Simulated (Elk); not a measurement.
ScAg2: near-edge spectrum at the Sc L2,3 edge

```
CELL_PARAMETERS angstrom
-1.76913 1.76913 4.46321
1.76913 -1.76913 4.46321
1.76913 1.76913 -4.46321
ATOMIC_POSITIONS crystal
Sc 0.00000 0.00000 0.00000
Ag 0.66664 0.66664 0.00000
Ag 0.33336 0.33336 0.00000
```

Atoms are numbered in the order listed.

Structure from Materials Project entry mp-1018128 (possibly hypothetical), not relaxed further.

Spin polarisation is left out, and whether a magnetic state lies lower isn't shown here.

Computed with DFT, PBE, all-electron APW+lo, Dirac cores, scalar-relativistic bands with second-variational spin-orbit coupling in Elk 11.2.3 with local patches.

The runs use a Γ-centred 13×13×13 k mesh, Fermi–Dirac smearing of 0.272 eV, R·Kmax = 8 on the mean sphere radius, lmax = 10, no spin polarisation; no run of a second program bears this one out, and levels, gaps and moments can depend on Elk's basis and start; second-variational spin–orbit splittings of p shells run somewhat low.

The Sc 2p shell is put among the bands by a local orbital, and Im ε is summed over dipole transitions between independent particles: no core hole and no many-body shifts, Lorentzian width 0.27 eV, then smoothed by a Gaussian of σ = 0.45 eV. The mean is that of the xx, yy and zz components. Energies count from the threshold (the core level to the lowest empty state), 382 eV on the Kohn–Sham scale; measured edges lie higher. Transitions from the deeper spin–orbit partner start 4.6 eV higher, and overlap the range shown. Heights depend on the basis, and the smearing of the occupations adds weight just under the threshold. Peak positions grow less certain, by 1 to 2 eV, past some 12 eV over an onset, and fine ripples come from the finite k mesh.

Task: Where do the distinct peaks (prominence of 5 units or more within the range shown) of the orientation-averaged spectrum lie (height, with the largest as 100)?

Result: 1.8 eV (100), 6.5 eV (78).

Task: Tabulate the spectrum, scaled to 100 at the maximum of the mean.

Result: 
```
E − threshold (eV)  mean  E ∥ x  E ∥ y  E ∥ z
              -1.5     3      3      3      3
              -0.8     7      7      7      6
              -0.2    15     16     16     14
               0.5    38     39     39     35
               1.2    78     76     76     81
               1.8   100     98     98    103
               2.5    81     81     81     81
               3.2    60     62     62     57
               3.8    42     44     44     38
               4.5    32     32     32     31
               5.1    41     41     41     42
               5.8    65     63     63     69
               6.5    78     77     77     79
               7.1    65     65     65     64
               7.8    49     50     50     47
               8.5    35     36     36     33
               9.1    26     26     26     26
               9.8    23     23     23     24
              10.4    24     23     23     25
              11.1    26     25     25     26
              11.8    26     25     25     26
              12.4    24     24     24     23
              13.1    22     22     22     21
              13.8    20     20     20     19
              14.4    17     17     17     17
              15.1    16     15     15     16
              15.8    15     15     15     16
              16.4    15     14     14     16
              17.1    15     15     15     15
              17.7    17     17     17     16
```

Run time: the Elk run behind this (3 atoms in its input) took 64 min of wall time on one thread (processor not recorded). The command was `OMP_NUM_THREADS=1 elk`.
